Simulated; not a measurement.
GdAl:

```
Gd Al
1.0
     3.62796    0.00000    0.00000
     0.00000    3.62796    0.00000
     0.00000    0.00000    3.62796
Gd Al
1 1
Direct
  0.00000 0.00000 0.00000
  0.50000 0.50000 0.50000
```

The cell comes from a database or a generator and needn't be the stable form of this composition.

| Quantity | Value |
| --- | --- |
| Program | unnamed code |
| Task | single point |
| Functional | PBE |
| Potentials or basis | built-in PAW |
| Cutoff | 420 eV (not typed: the program's choice for these potentials) |
| k mesh | 7 × 7 × 7 |
| Occupations | fermi-dirac, width 0.05 eV |
| Spin | collinear spin, ferromagnetic start |
| Starting moments | [7.0, 0.0] μB |

On this cell: pressure 0.4 GPa; largest force zero by symmetry; net moment 7.11 μB per cell; site moments Gd +7.01; Al -0.04 μB; band gap on the k mesh none (metal or under the smearing width).

The same run follows on a disturbed copy (atoms moved at random, drawn with an rms of 0.05 Å):

```
CELL_PARAMETERS angstrom
3.62796 0.00000 0.00000
0.00000 3.62796 0.00000
0.00000 0.00000 3.62796
ATOMIC_POSITIONS crystal
Gd 0.00594 0.99834 0.98682
Al 0.49480 0.50059 0.49568
```

Q: What changes?

A: The energy (extrapolated to zero smearing) moves by +2.6 meV/atom; pressure 0.4 GPa; largest force 0.198 eV/Å; net moment 7.11 μB per cell; site moments Gd +7.00; Al -0.04 μB; band gap on the k mesh none (metal or under the smearing width).

Forces on the atoms (eV/Å):
```
Gd  -0.153  0.031  0.122
Al   0.153 -0.031 -0.122
```

Caveats: spin-orbit coupling is left out, which moves the levels of the heavy elements; without U or exact exchange the f levels are misplaced, which can shift volumes.

Of two timed runs behind this (PBE single point; inputs of 2 atoms), the shorter took 2.2 s of wall time and the longer 26 s, on 2 threads of Arm Neoverse V1. Launch command: `dft run input.yaml --threads 2 --pin off --max-ram 5120MiB --backend cpu --events-out ev --progress --plain --runs-dir out`. The hosts were shared, and the program was a development build.
